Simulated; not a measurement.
**CrN: equation of state with PBE0**

Crystal: CrN.

```
CELL_PARAMETERS angstrom
0.00000 2.19986 2.19986
2.19986 0.00000 2.19986
2.19986 2.19986 0.00000
ATOMIC_POSITIONS crystal
Cr 0.75000 0.75000 0.75000
N 0.00000 0.00000 0.00000
```

The cell comes from a database or a generator and needn't be the stable form of this composition.

```json
{
 "Program": "unnamed code",
 "Task": "equation of state",
 "Functional": "PBE0",
 "Potentials or basis": "built-in PAW",
 "Cutoff": "420 eV",
 "Density cutoff": "1680 eV",
 "k mesh": "6 × 6 × 6",
 "Occupations": "fermi-dirac, width 0.05 eV",
 "Spin": "collinear spin, ferromagnetic start",
 "Starting moments": "[3.0, 0.0] μB"
}
```

* Equilibrium volume: 10.66 Å³/atom (rough: see the caveat)
* Bulk modulus: 254 GPa (rough)

Energy against volume, from the lowest point:
| volume (Å³/atom) | energy (meV/atom) |
| --- | --- |
| 10.007 | 31.32 |
| 10.220 | 20.65 |
| 10.433 | 0.00 |
| 10.646 | 0.30 |
| 10.859 | 4.25 |
| 11.072 | 15.16 |
| 11.285 | 27.96 |

All runs of the series together: 2.8 min on 2 threads of AMD EPYC 7R13 Processor (Zen 3), on a shared host.

Caveat: the k mesh is coarse (spacing up to 0.41 Å⁻¹), so the values aren't converged, least of all with exact exchange; the magnetic or orbital state may not be the lowest; the fit is doubtful: noisy points or a state that changes with volume; the PAW data sets were made with another functional, which shifts forces and pressure a little.
